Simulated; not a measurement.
Runs of the program on TiSe. The structure is hexagonal, space group P6_3/mmc (No. 194). Conventional cell: a = 3.559 Å, b = 3.559 Å, c = 6.220 Å, α = 90.00°, β = 90.00°, γ = 120.00°. Se (site symmetry -6m2) has 6 Ti at 2.58 Å as nearest neighbours. Ti (site symmetry -3m) has 6 Se at 2.58 Å as nearest neighbours.

```csv
level,share of exact exchange,gap on the mesh (eV),pressure (GPa)
r2SCAN0 form with a typed share of exact exchange,0.15,none,1.4
r2SCAN0 form with a typed share of exact exchange,0.1,none,2.2
r2SCAN0,0.25,none,0.0
r2SCAN0 form with a typed share of exact exchange,0.5,none,-3.3
r2SCAN0 form with a typed share of exact exchange,0.35,none,(a)
r2SCAN0 form with a typed share of exact exchange,0,none,(b)
```

Alike in all rows: task single point; potentials or basis built-in PAW; no spin polarisation; cell as given; k mesh 5 × 5 × 3; cutoff (eV) 500; smearing fermi-dirac 0.05 eV; the mesh is coarse, so values aren't converged.

Estimate the missing entries.

(a) -1.4; (b) 3.7.

Caveats: all runs use coarse meshes; the PAW data sets come from PBE, with cores solved anew for the run's functional, which leaves a small shift of forces and pressure; the thresholds are loose for stress (some runs).

A k mesh can miss the band edges, and the runs leave out spin-orbit coupling on Se.

A gap of «none» marks a metal or a gap under the smearing width.

Run times: 6 timed runs behind this (inputs of 4 atoms) took 3.1 to 61 s of wall time each (median 50 s), on 2 threads of Arm Neoverse V1. Among them: r2SCAN0 single point, 53 s. Launch command: `dft run input.yaml --threads 2 --pin off --max-ram 5632MiB --backend cpu --events-out ev --progress --plain --runs-dir out`. The hosts were shared, so the times are rough. The program was a development build.
